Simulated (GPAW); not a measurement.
# AgRh (P-6m2) in GPAW: notebook

One crystal, AgRh, is run at these levels: PBEsol, RPBE+D4; tasks: single point.

Everything below comes from runs of GPAW 26.7.0. Logs are shortened: lines on timing, memory, paths and dates and some standing lists are left out, and cuts for length are marked. The log counts tension as positive stress, the text compression.

## (1) Starting point

The structure is hexagonal, space group P-6m2 (No. 187). The conventional cell has a = 2.778 Å, b = 2.778 Å, c = 4.809 Å, α = 90.00°, β = 90.00°, γ = 120.00°. Ag (site symmetry -6m2) is surrounded by 6 Ag at 2.78 Å and 6 Rh at 2.89 Å. Around Rh (site symmetry -6m2) lie 6 Rh at 2.78 Å and 6 Ag at 2.89 Å.

The cell comes from a database or a generator and needn't be the stable form of this composition.

## (2) Single point, PBEsol

The input, run.py:

```python
from ase import Atoms
from ase.dft.bandgap import bandgap
from ase.io import write
from ase.units import GPa
from gpaw import GPAW, PW, setup_paths

setup_paths.insert(0, '.')

atoms = Atoms(['Ag', 'Rh'],
              cell=[[2.7775881998, 0.0, 0.0],
                    [-1.3887940999, 2.4054619423, 0.0],
                    [0.0, 0.0, 4.808602]],
              scaled_positions=[[0.0, 0.0, 0.5],
                                [0.6666666667, 0.3333333333, 0.0]],
              pbc=True)

calc = GPAW(mode=PW(600),
            xc='PBEsol',
            kpts={'size': (11, 11, 6), 'gamma': True},
            occupations={'name': 'methfessel-paxton', 'order': 0, 'width': 0.02},
            nbands=29,
            convergence={'density': 1e-05, 'energy': 1e-05},
            maxiter=150,
            txt='gpaw.txt')
atoms.calc = calc
energy = atoms.get_potential_energy()
forces = atoms.get_forces()
stress = atoms.get_stress()
calc.write('gs.gpw')
write('result.traj', atoms)
print(f'Energy: {energy:.6f} eV')
print('Forces (eV/A):')
print(forces.round(4))
print('Stress (GPa):', (stress / GPa).round(3))
print('Fermi level:', round(calc.get_fermi_level(), 4), 'eV')
print(f'Gap: {bandgap(calc)[0]:.4f} eV, direct: {bandgap(calc, direct=True)[0]:.4f} eV')
```

Potentials or basis: PAW data sets generated in the run's folder for this functional, pw.

Launch:

```console
$ gpaw-setup -f PBEsol Ag Rh
$ OMP_NUM_THREADS=1 python run.py
```

gpaw.txt:

```text
__  _  _
 | _ |_)|_||  |
 |__||  | ||/\| - 26.7.0

Input parameters:
  mode=PW(ecut=600.0),
  convergence={'density': 1e-05, 'energy': 1e-05},
  kpts=MonkhorstPack(size=(11, 11, 6), gamma=True),
  maxiter=150,
  nbands=29,
  occupations=Occupations(name='methfessel-paxton', order=0, width=0.02),
  xc=XC(name='PBEsol')

Diagonalizing LCAO Hamiltonian
Converting LCAO to pw mode

       Ag

           Rh

Atoms  # Å, Bohr magnetons
|   | symbol |        x |        y |        z |    initial magnetic moments |
|---|--------|----------|----------|----------|-----------------------------|
| 0 |     Ag | 0.000000 | 0.000000 | 2.404301 | ( 0.0000,  0.0000,  0.0000) |
| 1 |     Rh | 1.388794 | 0.801821 | 0.000000 | ( 0.0000,  0.0000,  0.0000) |

Unit cell  # Å
| periodic |         x |        y |        z |  lengths |     angles |
|----------|-----------|----------|----------|----------|------------|
|      yes |  2.777588 | 0.000000 | 0.000000 | 2.777588 |  90.000000 |
|      yes | -1.388794 | 2.405462 | 0.000000 | 2.777588 |  90.000000 |
|      yes |  0.000000 | 0.000000 | 4.808602 | 4.808602 | 120.000000 |

Number of symmetries: 12
Symmetry operations  # r_c * U_cc + t_c -> r_c
|    | kind |            matrix            |
|----|------|------------------------------|
|  0 |  σ   |  1, 1, 0,  0,-1, 0,  0, 0, 1 |
|  1 |  C2  |  1, 1, 0,  0,-1, 0,  0, 0,-1 |
|  2 |  E   |  1, 0, 0,  0, 1, 0,  0, 0, 1 |
|  3 |  σ   |  1, 0, 0,  0, 1, 0,  0, 0,-1 |
|  4 |  C3  |  0, 1, 0, -1,-1, 0,  0, 0, 1 |
|  5 |  S3  |  0, 1, 0, -1,-1, 0,  0, 0,-1 |
|  6 |  σ   |  0,-1, 0, -1, 0, 0,  0, 0, 1 |
|  7 |  C2  |  0,-1, 0, -1, 0, 0,  0, 0,-1 |
|  8 |  σ   | -1, 0, 0,  1, 1, 0,  0, 0, 1 |
|  9 |  C2  | -1, 0, 0,  1, 1, 0,  0, 0,-1 |
| 10 |  C3  | -1,-1, 0,  1, 0, 0,  0, 0, 1 |
| 11 |  S3  | -1,-1, 0,  1, 0, 0,  0, 0,-1 |

BZ-sampling:
  Number of BZ points: 726
  Number of IBZ points: 64

  Monkhorst-Pack size: [11, 11, 6]
  Monkhorst-Pack shift: [0.0, 0.0, 0.08333333333333333]

K-points  # in reciprocal-cell coordinates
|     |                                coordinates |     weight |
|-----|--------------------------------------------|------------|
|   0 | (  0.00000000,   0.00000000,   0.00000000) | 0.00137741 |
|   1 | (  0.00000000,   0.00000000,   0.16666667) | 0.00275482 |
|   2 | (  0.00000000,   0.00000000,   0.33333333) | 0.00275482 |
|   3 | (  0.00000000,   0.00000000,   0.50000000) | 0.00137741 |
|   4 | (  0.09090909,   0.00000000,   0.00000000) | 0.00826446 |
|   5 | (  0.09090909,   0.00000000,   0.16666667) | 0.01652893 |
|   6 | (  0.09090909,   0.00000000,   0.33333333) | 0.01652893 |
|   7 | (  0.09090909,   0.00000000,   0.50000000) | 0.00826446 |
|   8 | (  0.18181818,  -0.09090909,   0.00000000) | 0.00826446 |
|   9 | (  0.18181818,  -0.09090909,   0.16666667) | 0.01652893 |
| ... |                                            |            |
|  63 | (  0.45454545,   0.45454545,   0.50000000) | 0.00826446 |

Plane wave coefficients: 1099
Cutoff: 600.0 eV

Spin-components: 1 (collinear spins)
Bands:           29
Projectors:      12
Spin-degeneracy: 2
Datatype:        complex128

Parallelization:
  kpt:    1
  domain: 1
  band:   1

Density:
  Valence electrons: 32.0
  Components: 1
  Grid points: [16 16 28]
  Charge: 0.0  # |e|

Potential:
  Grid points: [16 16 28]

species:
  Ag:
    name:    Silver
    Z:       47.0
    valence: 17
    core:    30
    charge:  0.0  # [|e|]
    compensation charges:
      type: gauss
      rc: 0.40  # [Å]
      lmax: 2
    cutoffs:
      filter: 2.35  # [Å]
      core: 2.19  # [Å]
    projectors
    | kind |    occ | energy [eV] | rcut [Å] |
    |------|--------|-------------|----------|
    |   5s |  1.000 |      -4.417 |    1.286 |
    |   4p |  6.000 |     -58.524 |    1.328 |
    |   5p |  0.000 |      -0.670 |    1.328 |
    |   4d | 10.000 |      -7.455 |    1.180 |
    |    s |        |      22.795 |    1.286 |
    |    d |        |      19.756 |    1.180 |

    Using partial waves for Ag as LCAO basis

  Rh:
    name:    Rhodium
    Z:       45.0
    valence: 15
    core:    30
    charge:  0.0  # [|e|]
    compensation charges:
      type: gauss
      rc: 0.38  # [Å]
      lmax: 2
    cutoffs:
      filter: 2.48  # [Å]
      core: 2.35  # [Å]
    projectors
    | kind |    occ | energy [eV] | rcut [Å] |
    |------|--------|-------------|----------|
    |   5s |  1.000 |      -4.322 |    1.270 |
    |   4p |  6.000 |     -50.387 |    1.381 |
    |   5p |  0.000 |      -0.797 |    1.381 |
    |   4d |  8.000 |      -5.955 |    1.244 |
    |    s |        |      22.889 |    1.270 |
    |    d |        |      21.257 |    1.244 |

    Using partial waves for Rh as LCAO basis

Reference energy: -274598.629023  # eV

eigensolver:
  PPCG
  Converge bands: occupied
  niter=2

density mixing:
  MSR1-Mixer
  Pratt-step length: 0.05
  Maximum mixing coefficient: 0.75
  Old densities: 10
  SVD Regularization: 0.005
  Good broyden scale: 1.0
  Trust region scale: 1.0
  Backstep threshold: 4.0
  History deletion threshold: 6.0
  Fourier metric: weight=20.0, sigma=0.015

occupation numbers:
  Methfessel-Paxton:
    width: 0.0200  # eV
    order: 0

poisson solver:
  ecut: 4800.0  # eV

xc functional:
  name: PBEsol with 2 nearest neighbor stencil

convergence criteria:
- Maximum integral of absolute [dens]ity change: 1e-05 electrons / valence electron
- Maximum [total energy] change in last 3 cyles: 1e-05 eV / valence electron
- Maximum integral of absolute [eigenst]ate change: 4e-08 eV^2 / valence electron
maximum number of iterations: 150

SCF iterations
|iter     | |      energy | eigst |  dens |
|---------|-|-------------|-------|-------|
|iter:   1| |  -11.916698 | -0.14 |       |
|iter:   2| |  -11.679653 | -2.88 | -1.20 |
|iter:   3| |  -11.239939 | -2.18 | -1.26 |
|iter:   4| |  -11.030540 | -3.10 | -1.63 |
|iter:   5| |  -11.022207 | -3.89 | -2.09 |
|iter:   6| |  -11.020506 | -4.06 | -2.44 |
|iter:   7| |  -11.020431 | -5.09 | -2.99 |
|iter:   8| |  -11.020434c| -6.94 | -3.97 |
|iter:   9| |  -11.020434c| -7.69c| -4.41 |
|iter:  10| |  -11.020434c| -7.75c| -4.98 |
|iter:  11| |  -11.020434c| -8.66c| -5.64c|

Converged in 11 steps
Energy contributions relative to reference atoms: (reference = -274598.629023)

Energy contributions:
  Kinetic:         -12.981852
  Coulomb:           8.448909
  Zero:              0.070008
  External:          0.000000
  Xc:               -6.557223
  Entropy:          -0.000551
  Spinorbit:         0.000000
  ----------------------------
  Free energy:     -11.020710
  Extrapolated:    -11.020434

dipole moment: (-1.408146, -9.256321, -14.461379)  # |e|*Ang

Fermi level: 8.499
Eigenvalues  # (at kpt = [0.000, 0.000, 0.000])
| band index |      eig [eV] | occ [0-2] |
|------------|---------------|-----------|
|          0 |       -46.390 |     2.000 |
|        ... |               |           |
|          7 |         2.827 |     2.000 |
|          8 |         4.329 |     2.000 |
|          9 |         4.329 |     2.000 |
|         10 |         5.310 |     2.000 |
|         11 |         5.510 |     2.000 |
|         12 |         5.510 |     2.000 |
[... 8 lines left out ...]
|         21 |        27.559 |     0.000 |
|         22 |        30.162 |     0.000 |
|        ... |               |           |
|         28 |        33.383 |     0.000 |

No gap
No difference between direct/indirect transitions

Forces  # eV/Ang
|        x |       y |       z |
|----------|---------|---------|
| -0.00000 | 0.00000 | 0.00000 |  # Ag   0
| -0.00000 | 0.00000 | 0.00000 |  # Rh   1

Stress tensor  # eV/Ang^3
|         x |         y |        z |
|-----------|-----------|----------|
|  0.060940 | -0.000000 | 0.000000 |
| -0.000000 |  0.060940 | 0.000000 |
|  0.000000 |  0.000000 | 0.062059 |

# Writing to gs.gpw (mode='')
```

Run time: 33 s. Hardware: 1 thread of Arm Neoverse V2, shared host; peak memory 0.18 GiB.

Results:

| Item | Value |
| --- | --- |
| Free energy | -11.0207 eV |
| Pressure | -9.8 GPa |
| Band gap on the k mesh | none (metal or under the smearing width) |

## (3) Single point, RPBE+D4 (atoms moved at random, drawn with an rms of 0.1 Å)

The input, run.py:

```python
from ase import Atoms
from ase.calculators.mixing import SumCalculator
from ase.dft.bandgap import bandgap
from ase.io import write
from ase.units import Bohr, GPa
from dftd4.ase import DFTD4
from gpaw import GPAW, PW
from gpaw.elf import elf_from_dft_calculation

atoms = Atoms(['Ag', 'Rh'],
              cell=[[2.7775882, 0.0, 0.0],
                    [-1.3887941, 2.4054619425, 0.0],
                    [0.0, 0.0, 4.808602]],
              scaled_positions=[[0.956697, 0.975098, 0.509984],
                                [0.648189, 0.31369, 0.987845]],
              pbc=True)

calc = GPAW(mode=PW(600),
            xc='RPBE',
            kpts={'size': (11, 11, 6), 'gamma': True},
            occupations={'name': 'methfessel-paxton', 'width': 0.1, 'order': 1},
            nbands=29,
            convergence={'density': 1e-05, 'energy': 1e-05},
            maxiter=150,
            txt='gpaw.txt')
atoms.calc = SumCalculator([calc, DFTD4(method='rpbe')])
energy = atoms.get_potential_energy()
forces = atoms.get_forces()
stress = atoms.get_stress()
calc.write('gs.gpw')
write('result.traj', atoms)
print(f'Energy: {energy:.6f} eV')
print('Forces (eV/A):')
print(forces.round(4))
print('Stress (GPa):', (stress / GPa).round(3))
print('Fermi level:', round(calc.get_fermi_level(), 4), 'eV')
print(f'Gap: {bandgap(calc)[0]:.4f} eV, direct: {bandgap(calc, direct=True)[0]:.4f} eV')

# fields on the real-space grid
write('density.cube', atoms, data=calc.get_pseudo_density() * Bohr**3)
write('potential.cube', atoms, data=calc.get_electrostatic_potential())
write('elf.cube', atoms, data=elf_from_dft_calculation(calc).data)
```

Potentials or basis: the program's PAW data sets (release 1.2.1) made for this functional, pw.

Launch:

```console
$ OMP_NUM_THREADS=1 python run.py
```

gpaw.txt:

```text
__  _  _
 | _ |_)|_||  |
 |__||  | ||/\| - 26.7.0

Input parameters:
  mode=PW(ecut=600.0),
  convergence={'density': 1e-05, 'energy': 1e-05},
  kpts=MonkhorstPack(size=(11, 11, 6), gamma=True),
  maxiter=150,
  nbands=29,
  occupations=Occupations(name='methfessel-paxton', width=0.1, order=1),
  xc=XC(name='RPBE')

Diagonalizing LCAO Hamiltonian
Converting LCAO to pw mode

       Rh

        Ag

Atoms  # Å, Bohr magnetons
|   | symbol |        x |        y |        z |    initial magnetic moments |
|---|--------|----------|----------|----------|-----------------------------|
| 0 |     Ag | 1.303100 | 2.345561 | 2.452310 | ( 0.0000,  0.0000,  0.0000) |
| 1 |     Rh | 1.364751 | 0.754569 | 4.750153 | ( 0.0000,  0.0000,  0.0000) |

Unit cell  # Å
| periodic |         x |        y |        z |  lengths |     angles |
|----------|-----------|----------|----------|----------|------------|
|      yes |  2.777588 | 0.000000 | 0.000000 | 2.777588 |  90.000000 |
|      yes | -1.388794 | 2.405462 | 0.000000 | 2.777588 |  90.000000 |
[... 157 lines left out ...]
Energy contributions relative to reference atoms: (reference = -274749.106020)

Energy contributions:
  Kinetic:          -4.207902
  Coulomb:           0.591999
  Zero:              0.122943
  External:          0.000000
  Xc:               -4.975292
  Entropy:           0.001233
  Spinorbit:         0.000000
  ----------------------------
  Free energy:      -8.467018
  Extrapolated:     -8.467430

dipole moment: (6.447932, 5.075570, 13.498474)  # |e|*Ang

Fermi level: 8.780
Eigenvalues  # (at kpt = [0.000, 0.000, 0.000])
| band index |      eig [eV] | occ [0-2] |
|------------|---------------|-----------|
|          0 |       -46.243 |     2.000 |
|        ... |               |           |
|          7 |         3.097 |     2.000 |
|          8 |         4.537 |     2.000 |
|          9 |         4.540 |     2.000 |
|         10 |         5.610 |     2.000 |
|         11 |         5.665 |     2.000 |
|         12 |         5.726 |     2.000 |
[... 8 lines left out ...]
|         21 |        27.890 |     0.000 |
|         22 |        30.462 |     0.000 |
|        ... |               |           |
|         28 |        33.599 |     0.000 |

No gap
No difference between direct/indirect transitions

Forces  # eV/Ang
|        x |        y |        z |
|----------|----------|----------|
|  0.06282 |  0.00696 | -0.79457 |  # Ag   0
| -0.06267 | -0.00697 |  0.79453 |  # Rh   1

Stress tensor  # eV/Ang^3
|         x |         y |         z |
|-----------|-----------|-----------|
| -0.021732 |  0.002536 |  0.001823 |
|  0.002536 | -0.022744 |  0.000224 |
|  0.001823 |  0.000224 | -0.021398 |

# Writing to gs.gpw (mode='')
```

stdout:

```text
Energy: -11.068299 eV
Forces (eV/A):
[[ 0.0607  0.0067 -0.8104]
 [-0.0605 -0.0067  0.8104]]
Stress (GPa): [8.513 8.356 8.526 0.036 0.29  0.395]
Fermi level: 8.78 eV
Gap: 0.0000 eV, direct: 0.0000 eV
```

Wall time 2.8 min (1 thread of Arm Neoverse V2, shared host); peak memory 0.41 GiB.

What came out:

```
Free energy                : -11.0679 eV
Pressure                   : -8.5 GPa
Largest force              : 0.813 eV/Å
Band gap on the k mesh     : none (metal or under the smearing width)
Dispersion energy per atom : -1.300 eV
```

Forces on the atoms (eV/Å):
```
Ag   0.061  0.007 -0.810
Rh  -0.061 -0.007  0.810
```

Caveat: this smearing can pin the Fermi level at a band edge; pairwise dispersion overbinds metals, which lowers pressure and volume.
